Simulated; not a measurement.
A plane-wave run on KVF3

The input, for the program (plane waves, PAW):

```yaml
crystal:
  lattice:
    - [4.181168, 0.0, 0.0]
    - [0.0, 4.181168, 0.0]
    - [0.0, 0.0, 4.181168]
  atoms:
    - { symbol: V, position: [0.5, 0.5, 0.5] }
    - { symbol: F, position: [0.5, 0.5, 0.0] }
    - { symbol: F, position: [0.0, 0.5, 0.5] }
    - { symbol: F, position: [0.5, 0.0, 0.5] }
    - { symbol: K, position: [0.0, 0.0, 0.0] }
  symmetry: { tolerance: 0.0003 }
kpoints:
  mp_grid: { grid: [8, 8, 8], shift: [0, 0, 0] }
  band_path:
    path:
      - [0.0, 0.0, 0.0]
      - [0.0, 0.5, 0.0]
      - [0.5, 0.5, 0.0]
      - [0.0, 0.0, 0.0]
      - [0.5, 0.5, 0.5]
      - [0.0, 0.5, 0.0]
      - [0.5, 0.5, 0.5]
      - [0.5, 0.5, 0.0]
    npoints: 8
magnetization:
  spin_polarized: false
scf:
  occupations: { method: fermi_dirac }
  lower_state_search: "off"
  max_iter: 200
hamiltonian:
  pseudopotentials: { kind: paw }
  xc: pbe
basis:
  ecutwfc: 420
  fft_grid_basis: typed
output:
  forces: true
  stress: true
  eigenvalues: true
  bader: true
  populations: true
  elf: true
  write_potential: true
  volumetric_format: npy
  dos:
    e_range: [-12, 8]
    de: 0.05
    projected: { site_lists: { F: [F], K: [K], V: [V] } }
checkpoint:
  read: saved_state
```

The saved state is an earlier solution for the same cell, perhaps on another mesh. 

Parts of the output:

```
Pseudopotentials: kind: paw
Pseudopotential: V, paw, valence charge 13, recommended cutoff 420 eV (normal), V.paw
Pseudopotential: F, paw, valence charge 7, recommended cutoff 420 eV (normal), F.paw
Pseudopotential: K, paw, valence charge 9, recommended cutoff 420 eV (normal), K.paw
Functional definition: PBE
  exchange = pbe_x(kappa = kappa, mu = beta*pi^2/3)
  correlation = pbe_c(beta = beta)
Crystal: 5 atoms, lattice volume = 73.096 Å³
Basis set: ecut = 420 eV, 1365 PW (Γ), exchange–correlation on 60×60×60 points (8 copies of the dense FFT grid, shifted against one another)
Bands: 27, of which v1, the nominal top of the filled ones, is band 22 counted from 1 (21 counted from 0)
Symmetry: 48 space group operations
Space group: Pm-3m (ITA 221), of the structure as read, at distance tolerance 1.3e-3 Å
k-points: 35 of 512
Initial density: read from a saved state, or passed on in memory by an earlier SCF of this step, an earlier step, the calling program or the single point that the run made first
Functional: x = pbe(κ = 0.804, μ = 0.2195), c = pbe(β = 0.0667)
SCF iter   1: F=—  Δρ=8.35e-4  dr2=1.17e-4
SCF iter   2: F=—  Δρ=2.56e-4  dr2=2.79e-5
SCF iter   3: F=—  Δρ=9.88e-5  dr2=5.13e-6
SCF iter   4: F=—  Δρ=3.75e-5  dr2=1.44e-6
SCF iter   5: F=—  Δρ=3.15e-5  dr2=7.27e-7
SCF iter   6: F=-6878.6682 eV  Δρ=8.62e-6  dr2=4.87e-8
Free energy (F): -6878.6682 eV
Harris-Foulkes:  -6878.6682 eV  (|F-HF|=3.36e-8)
Internal energy: -6878.4324 eV  (E = F + TS)
E sigma→0 (E₀):  -6878.5503 eV
Entropy (-TS):   -0.2358 eV (-47.154 meV/atom)
Fermi energy:    9.1236 eV
--- Per-component energies (eV) ---
  E_band       = -426.7088
  E_kinetic    = 1207.4825
  E_local      = -3736.1508  (includes V_loc(G=0)·N_el)
  E_nonlocal   = 193.2815
  E_hartree    = 1485.5967
  E_xc         = -502.8740
  E_vxc        = -634.0903  (∫ρ·V_xc dr)
  E_paw        = -2498.7443  (= ΣΔE_a)
  E_vpaw       = -428.4421  (= ΣTr[D̂ρ^β])
  E_aug_tail   = 0.0063  (compensation charges beyond the density's cutoff)
  E_ewald      = -3027.0304
  E_smearing   = -0.2358  (= −TS)
--- Stress (GPa, compression-positive) ---
       -3.0585       0.0000       0.0000
        0.0000      -3.0585       0.0000
        0.0000       0.0000      -3.0585
  P = ⅓ Tr σ = -3.0585 GPa (-30.585 kbar)
```

Origin: a database entry at a rescaled volume. Caveats: no spin polarisation, so a magnetic state may lie lower.

Run time: the run behind this (5 atoms in its input) took 46 s of wall time on one thread (processor not recorded). The program was a development build.
